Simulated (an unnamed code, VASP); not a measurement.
**Two plane-wave programs on InAgSe2**

```xyz
8
Lattice="-3.0450 3.0450 5.8350 3.0450 -3.0450 5.8350 3.0450 3.0450 -5.8350" Properties=species:S:1:pos:R:3 pbc="T T T"
In    3.0391   -0.0036    2.9087
In   -0.0288   -0.0146    5.8879
Ag   -0.0205    3.0485    2.9296
Ag   -0.0171    0.0230    0.0084
Se    1.4887   -1.4890    4.4231
Se    1.4911    1.5114    7.2448
Se   -1.5341    1.5157    4.3828
Se    1.5220    1.5399    1.4020
```

Change from the starting cell: atoms moved at random, drawn with an rms of 0.05 Å.

Alike in both runs: task single point; functional PBE; k mesh 6 × 6 × 6; occupations fermi-dirac, width 0.05 eV; no spin polarisation.

|  | VASP | unnamed code |
| --- | --- | --- |
| version | VASP 6.6.1 | unnamed code |
| potentials or method | VASP PAW PBE potentials, release 64 (In_d, Ag, Se) | unnamed-code PAW |
| plane-wave cutoff (eV) | 520 | 420 |
| valence electrons in the cell | 72 | 128 |

```tsv
	VASP	unnamed code	unnamed code less VASP
gap on the k mesh at the Fermi level (eV)	none	none	-
pressure (GPa)	3.8	3.8	-0.03
largest component of the traceless stress (GPa)	0.78	0.77	-0.003
rms of the force components (eV/Å)	0.265	0.264	-0.0009
```

Atom by atom the forces differ by 0.002 eV/Å (rms over components). A gap of «none» marks a metal or a gap that the smearing closes. The functional is the same, so the differences come from potentials, cutoffs and numerics. The two sets of potentials don't hold the same shells in valence.

Caveats: the cell's inner coordinates are idealised or old, which leaves forces on the atoms.

How long it took:

- unnamed code: 68 s of wall time on 4 threads of an Arm Neoverse N1, started by `dft run input.yaml --threads 4 --pin off --max-ram 10240MiB --backend cpu --events-out ev --progress --plain --runs-dir out`.

Each time is that of a single run on a host shared with other jobs, which can slow it. A time includes anything else that the run computed. The unnamed code was a development build. These times show the scale of the cost.
